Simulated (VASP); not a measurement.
# MgSi (P4/mmm) in VASP: a series of runs, part 2 of 2

VASP 6.6.1. Earlier steps stand in the parts before.

## 3. Single point, PBE

INCAR reads:

```
PREC     = Accurate       # precision mode
ENCUT    = 450            # plane-wave cutoff, eV
EDIFF    = 1E-6           # SCF threshold, eV
ISMEAR   = 0              # smearing method
SIGMA    = 0.02           # smearing width, eV
LREAL    = False          # projectors in reciprocal space
LASPH    = True           # aspherical terms in the spheres
NELM     = 100            # most SCF steps
ALGO     = Normal         # electronic algorithm
ISIF     = 2              # what is computed and relaxed
LWAVE    = False          # write WAVECAR
LCHARG   = False          # write CHGCAR
GGA      = PE             # functional
NBANDS   = 10             # bands
```

KPOINTS reads:

```
regular mesh
0
Gamma
  5 5 4
```

POSCAR reads:

```
MgSi
1.0
    2.9083940000      0.0000000000      0.0000000000
    0.0000000000      2.9083940000      0.0000000000
    0.0000000000      0.0000000000      4.1034270000
Si Mg
1 1
Direct
    0.5000000000      0.5000000000      0.5000000000
    0.0000000000      0.0000000000      0.0000000000
```

Potentials or basis: VASP PAW PBE potentials, release 64 (Si_GW, Mg_GW).

Run with:

```
$ cat potpaw_PBE.64/Si_GW/POTCAR potpaw_PBE.64/Mg_GW/POTCAR > POTCAR
$ mpirun -np 1 vasp_std > vasp.out
```

OUTCAR:

```text
PREC = Accurate
   ENCUT = 450
   EDIFF = 1E-6
   ISMEAR = 0
   LREAL = False
   LASPH = True
   NELM = 100
   ISIF = 2
   GGA = PE

 ion  position               nearest neighbor table
   1  0.500  0.500  0.500-
   2  0.000  0.000  0.000-

  LATTYP: Found a simple tetragonal cell.
 ALAT       =     2.9083940000
 C/A-ratio  =     1.4108910278

  Lattice vectors:

 A1 = (   2.9083940000,   0.0000000000,   0.0000000000)
 A2 = (   0.0000000000,   2.9083940000,   0.0000000000)
[... 409 lines left out ...]
     10      19.4563      0.00000

------------------------ aborting loop because EDIFF is reached ----------------------------------------

  FORCE on cell =-STRESS in cart. coord.  units (eV):
  Direction    XX          YY          ZZ          XY          YZ          ZX
  --------------------------------------------------------------------------------------
  -------------------------------------------------------------------------------------
  Total       -0.2096164     -0.2096164      0.6714845      0.0000000      0.0000000     -0.0000000
  in kB       -9.6757055     -9.6757055     30.9951228      0.0000000      0.0000000     -0.0000000
  external PRESSURE =       3.8812372 kB  Pullay stress =       0.0000000 kB

 VOLUME and BASIS-vectors are now :
 -----------------------------------------------------------------------------
  energy-cutoff  :      450.00
  volume of cell :       34.71
      direct lattice vectors                 reciprocal lattice vectors
     2.908394000  0.000000000  0.000000000     0.343832369  0.000000000  0.000000000
     0.000000000  2.908394000  0.000000000     0.000000000  0.343832369  0.000000000
     0.000000000  0.000000000  4.103427000     0.000000000  0.000000000  0.243698743

 POSITION                                       TOTAL-FORCE (eV/Angst)
 -----------------------------------------------------------------------------------
      1.45420      1.45420      2.05171         0.000000      0.000000      0.000000
      0.00000      0.00000      0.00000         0.000000      0.000000      0.000000
 -----------------------------------------------------------------------------------
    total drift:                                0.000000      0.000000     -0.000000

  FREE ENERGIE OF THE ION-ELECTRON SYSTEM (eV)
  ---------------------------------------------------
  free  energy   TOTEN  =        -6.5866232322 eV

  energy  without entropy=       -6.5861034119  energy(sigma->0) =       -6.58636332
```

stdout:

```text
POSCAR found type information on POSCAR SiMg
 POSCAR found :  2 types and       2 ions
 scaLAPACK will be used
 LDA part: xc-table for (Slater+PW92), standard interpolation
 POSCAR, INCAR and KPOINTS ok, starting setup
 FFT: planning ... GRIDC
 FFT: planning ... GRID_SOFT
 FFT: planning ... GRID
 WAVECAR not read
 entering main loop
```

Run time: 2.8 s. Hardware: 1 thread of Intel Xeon 6975P-C (Granite Rapids), shared host; peak memory 0.13 GiB.

What came out:

* Free energy: -6.5866 eV
* Pressure: 0.4 GPa
* Band gap on the k mesh: none (metal or under the smearing width)

Stress tensor (GPa, compression positive):
```
-0.97  0.00  0.00
 0.00 -0.97  0.00
 0.00  0.00  3.10
```

Caveat: the k mesh is coarse (spacing up to 0.43 Å⁻¹), so the values aren't converged.

## 4. Relaxation of cell and atoms, LDA

INCAR reads:

```
ALGO = Fast
EDIFF = 1E-6
EDIFFG = -0.02
ENCUT = 600
IBRION = 2
ISIF = 3
ISMEAR = -1
LASPH = True
LCHARG = False
LREAL = False
LWAVE = False
NELM = 60
NSW = 40
PREC = Accurate
SIGMA = 0.05
```

KPOINTS reads:

```
k-points
0
Gamma
  8 8 6
```

POSCAR is that of step 3.

Potentials or basis: VASP PAW LDA potentials, release 64 (Si, Mg).

Run with:

```
$ cat potpaw_LDA.64/Si/POTCAR potpaw_LDA.64/Mg/POTCAR > POTCAR
$ mpirun -np 1 vasp_std > vasp.out
```

It took 18 s on 1 thread of Intel Xeon Platinum 8259CL at 2.50GHz (Skylake/Cascade Lake), shared host; peak memory 0.16 GiB.

Results (log left out):

| Property | Result |
| --- | --- |
| Free energy | -7.7428 eV |
| Relaxed volume | 16.36 Å³/atom |
| Relaxed cell | a = 2.871 Å, b = 2.871 Å, c = 3.969 Å, α = 90.00°, β = 90.00°, γ = 90.00° |
| Space group after relaxing (to 0.05 Å) | P4/mmm (No. 123) |
| Energy gained by relaxing | 16.0 meV/atom |
| Ionic steps | 3 |
| Pressure after relaxing | 0.0 GPa |
| Band gap on the k mesh | none (metal or under the smearing width) |

Stress tensor (GPa, compression positive):
```
 0.08  0.00  0.00
 0.00  0.08  0.00
 0.00  0.00 -0.04
```

Step by step:
```tsv
step	energy change (eV)	largest force (eV/Å)	pressure (GPa)	volume (Å³)
1	0.0000	0.0000	-3.97	34.71
2	-0.0319	0.0000	0.33	32.59
3	-0.0321	0.0000	0.04	32.71
```

Final structure:
```
Si Mg
1.0
     2.87073    0.00000    0.00000
     0.00000    2.87073    0.00000
     0.00000    0.00000    3.96946
Si Mg
1 1
Direct
  0.50000 0.50000 0.50000
  0.00000 0.00000 0.00000
```

Levels at points of the mesh, in eV from the Fermi level:
```
           k point  band 1  band 2  band 3  band 4  band 5  band 6  band 7
(0.00, 0.00, 0.00)  -11.50   -2.67   -0.67    4.46    4.46    5.41    8.62
(0.50, 0.00, 0.00)   -8.02   -6.06    0.06    2.91    3.14    4.54    6.71
(0.50, 0.50, 0.00)   -4.38   -3.18   -3.18    0.32    3.03    5.76    5.76
(0.00, 0.00, 0.50)  -10.35   -7.28    5.01    5.01    6.90    8.46    8.97
(0.50, 0.00, 0.50)   -7.01   -4.99   -3.91   -1.59    7.40   10.68   10.80
(0.50, 0.50, 0.50)   -3.18   -2.33   -2.33   -0.69    1.21    1.21    1.30
```

## 5. The reference run

An earlier run on the cell as given: functional PBE; potentials or basis VASP PAW PBE potentials, release 64 (Si, Mg); cutoff 520 eV; k mesh 9 × 9 × 7; occupations fermi-dirac, width 0.05 eV; no spin polarisation.

* Pressure: -0.1 GPa
* Band gap on the k mesh: none (metal or under the smearing width)

## 6. Summary

| task | level | potentials or basis | cell | k mesh | cutoff (eV) | smearing | ladder | mesh quality | gap on the mesh (eV) | pressure (GPa) | relaxed volume (Å³/atom) |
| --- | --- | --- | --- | --- | --- | --- | --- | --- | --- | --- | --- |
| relaxation of cell and atoms | r2SCAN | VASP PAW PBE potentials, release 64 (Si, Mg) | relaxed | 8 × 8 × 6 | 600 | fermi-dirac 0.05 eV | gaps | not flagged | none | 0.0 | 16.93 |
| single point | PBE | VASP PAW PBE potentials, release 64 (Si_GW, Mg_GW) | as given | 5 × 5 × 4 | 450 | gaussian 0.02 eV | - | coarse | none | 0.4 | - |
| relaxation of cell and atoms | LDA | VASP PAW LDA potentials, release 64 (Si, Mg) | relaxed | 8 × 8 × 6 | 600 | fermi-dirac 0.05 eV | gaps | not flagged | none | 0.0 | 16.36 |
| single point | PBE | VASP PAW PBE potentials, release 64 (Si, Mg) | as given | 9 × 9 × 7 | 520 | fermi-dirac 0.05 eV | - | not flagged | none | -0.1 | - |

Alike in all rows: no spin polarisation.

Caveats: some runs use coarse meshes; the PAW data sets were made with another functional, which shifts forces and pressure a little (some runs).

Total energies depend on the potentials used, so only differences within one code and one set of settings carry meaning.
